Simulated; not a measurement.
**What a change of settings does to a run on ScPt3**

The cell is the one relaxed in the Materials Project (mp-481), not relaxed further here; entries there can be hypothetical.

First run: DFT, r2SCAN, PAW with the program's default frozen-core files, scalar-relativistic.

Command: `dft run input.yaml --threads 1 --pin off --max-ram 4096MiB --backend cpu --events-out ev --progress --plain --runs-dir out` The run took 42 s on 1 thread of Arm Neoverse V1, with other jobs on the host, peak memory 0.55 GiB.

```yaml
crystal:
  lattice:
    - [3.98423648, 0.0, 0.0]
    - [0.0, 3.98423648, 0.0]
    - [0.0, 0.0, 3.98423648]
  atoms:
    - { symbol: Sc, position: [0.0, 0.0, 0.0] }
    - { symbol: Pt, position: [0.5, 0.5, 0.0] }
    - { symbol: Pt, position: [0.5, 0.0, 0.5] }
    - { symbol: Pt, position: [0.0, 0.5, 0.5] }
kpoints:
  mp_grid: { grid: [8, 8, 8] }
  band_path:
    path:
      - [0.0, 0.0, 0.0]
      - [0.0, 0.5, 0.0]
      - [0.5, 0.5, 0.0]
      - [0.0, 0.0, 0.0]
      - [0.5, 0.5, 0.5]
      - [0.0, 0.5, 0.0]
      - [0.5, 0.5, 0.5]
      - [0.5, 0.5, 0.0]
    npoints: 14
scf:
  occupations: { method: fermi_dirac, width: 0.03 }
hamiltonian:
  xc: r2scan
  pseudopotentials: { kind: paw }
output:
  forces: true
  stress: true
  eigenvalues: true
  efg: { contact_densities: true }
  populations: true
  bader: true
  dos: { projected: true, de: 0.2, e_range: [-14, 8] }
  write_density: true
  write_potential: true
  elf: true
  volumetric_format: npy
```

Result: converged; pressure -0.86 GPa; 8 SCF iterations.

Spin polarisation is left out, and whether a magnetic state lies lower isn't shown here.

Spin–orbit coupling is left out, though it moves levels of the heavy atoms by tenths of an eV or more.

The input is then changed:

```diff
@@ -23,7 +23,7 @@
     npoints: 14
 scf:
-  occupations: { method: fermi_dirac, width: 0.03 }
+  occupations: { method: tetrahedron }
 hamiltonian:
-  xc: r2scan
+  xc: revpbe
   pseudopotentials: { kind: paw }
 output:
@@ -33,6 +33,4 @@
   efg: { contact_densities: true }
   populations: true
-  bader: true
-  dos: { projected: true, de: 0.2, e_range: [-14, 8] }
   write_density: true
   write_potential: true
```

Predict the outcome of the changed run.

It converged; pressure 6.16 GPa; 7 SCF iterations.

The results part of its log:

```
SCF 1 converged in 7 iterations: F = -39741.447743 eV  dr2 = 7.08e-9
  greatest PAW one-centre occupation: 1.000 electrons in one spin orbital (limit 2), on the Pt atom at site 3 (counted from 0), in its partial waves of l = 0
NSCF: frozen V_eff on 99 k-points
SCF converged after 7 iterations
Stability not checked: this state was not tested for a lower state beside it, because cold or Methfessel-Paxton smearing, or corrected tetrahedra, fill the levels in a way that the test cannot read (fill_not_monotonic; see scf.lower_state_search)
Free energy (F): -39741.447743 eV
Harris-Foulkes:  -39741.447743 eV  (|F-HF|=2.01e-9)
Internal energy: -39741.446472 eV  (E = F + TS)
E sigma→0 (E₀):  -39741.447743 eV
Entropy (-TS):   -0.001272 eV (-0.318 meV/atom)
Fermi energy:    20.292118 eV
--- Per-component energies (eV) ---
  E_band       = -586.580094
  E_kinetic    = 2179.619535
  E_local      = -5485.018226  (includes V_loc(G=0)·N_el)
  E_nonlocal   = 675.570083
  E_hartree    = 2032.750853
  E_xc         = -894.627890
  E_vxc        = -1043.152610  (∫ρ·V_xc dr)
  E_paw        = -29348.640681  (= ΣΔE_a)
  E_vpaw       = -979.097543  (= ΣTr[D̂ρ^β])
  E_aug_tail   = 0.000611  (compensation charges beyond the density's cutoff)
  E_ewald      = -8900.981869
  E_core_change = -0.118889  (= ΣΔE_core)
  E_smearing   = -0.001272  (= −TS)
  E_closure    = 0.000000  (closes the sum)
  Σ components = -39741.447743   (vs F -39741.447743, Δ=0.00e0)
--- Forces (eV/Å), atoms counted from 1 ---
  atom   1  Sc    -0.00000000     0.00000000     0.00000000
  atom   2  Pt     0.00000000    -0.00000000     0.00000000
  atom   3  Pt     0.00000000    -0.00000000     0.00000000
  atom   4  Pt     0.00000000    -0.00000000     0.00000000
  max |Σ_I F_I| component: 1.69e-28 eV/Å
--- Stress (GPa, compression-positive) ---
        6.161725       0.000000       0.000000
        0.000000       6.161725       0.000000
        0.000000       0.000000       6.161725
  P = ⅓ Tr σ = 6.1617 GPa (61.617 kbar)
--- PAW observables at the nuclei: V_zz in 10²¹ V/m², potentials from the cell's mean, atoms counted from 1 ---
  atom   1  Sc V_zz =    +0.000000   η = 0.0000   by run symmetry: forbidden
            electrostatic potential = -2383.647801 V   contact ρ = 48587.066677 e/Å³
  atom   2  Pt V_zz =    -5.070990   η = 0.0000   by run symmetry: allowed
            electrostatic potential = -16124.890034 V   contact ρ = 12091518.380014 e/Å³
  atom   3  Pt V_zz =    -5.070990   η = 0.0000   by run symmetry: allowed
            electrostatic potential = -16124.890034 V   contact ρ = 12091518.380014 e/Å³
  atom   4  Pt V_zz =    -5.070990   η = 0.0000   by run symmetry: allowed
            electrostatic potential = -16124.890034 V   contact ρ = 12091518.380014 e/Å³
--- Band table (eV; the first three rows and the last of 35) ---
  k-point 0: bands = ["-77.9081", "-77.8818", "-77.8818", "-32.2764", "-32.2764", "-32.2764", "-32.0990", "-32.0990", "-32.0990", "-32.0089", "-32.0089", "-32.0089", "-28.7866", "-7.3813", "-7.3813", "-7.3813", "11.4326", "14.1922", "14.4744", "14.4744", "14.7356", "14.7356", "14.7356", "17.6711", "17.6711", "17.6711", "19.3290", "19.3290", "20.3435", "20.8255", "20.8255", "20.8255", "22.7975", "22.7975", "22.7975", "23.6568", "23.6568", "24.7072", "24.7072"]
  k-point 1: bands = ["-77.9073", "-77.8827", "-77.8818", "-32.2708", "-32.2708", "-32.2671", "-32.1006", "-32.1006", "-32.0994", "-32.0200", "-32.0131", "-32.0131", "-28.7852", "-7.3892", "-7.3825", "-7.3825", "11.6308", "14.3127", "14.5468", "14.6372", "14.8025", "14.8551", "14.8551", "17.5633", "17.7183", "17.7183", "19.1698", "19.3435", "20.1609", "20.1609", "20.1757", "20.8259", "21.6763", "22.9811", "22.9811", "23.5731", "23.8273", "24.6920", "25.0631"]
  k-point 2: bands = ["-77.9048", "-77.8851", "-77.8818", "-32.2556", "-32.2556", "-32.2402", "-32.1058", "-32.1058", "-32.1004", "-32.0511", "-32.0232", "-32.0232", "-28.7819", "-7.4084", "-7.3854", "-7.3854", "12.1963", "14.6227", "14.7307", "14.9874", "15.0957", "15.2078", "15.2078", "17.2814", "17.7962", "17.7962", "18.7322", "19.0796", "19.0796", "19.3304", "19.7329", "19.8844", "20.8271", "22.7264", "22.7264", "23.3605", "23.6486", "24.6577", "26.2321"]
  k-point 34: bands = ["-77.8905", "-77.8905", "-77.8905", "-32.3737", "-32.2357", "-32.2357", "-32.2357", "-32.0360", "-32.0360", "-32.0062", "-32.0062", "-32.0062", "-28.7823", "-7.4041", "-7.4041", "-7.4041", "14.0100", "14.0100", "14.0100", "14.6511", "16.7400", "16.7400", "16.7400", "17.6350", "17.6350", "17.6350", "18.2530", "18.2530", "20.0953", "20.3937", "20.3937", "20.3937", "20.7612", "20.7612", "20.7612", "22.9515", "22.9515", "22.9515", "24.2402"]
--- Löwdin populations: 4 sites ---
  site symbol       q [e]
     0     Sc     10.7968
     1     Pt     17.8957
     2     Pt     17.8957
     3     Pt     17.8957
  spilling = 0.007940 (of n_electrons = 65.000000)
```
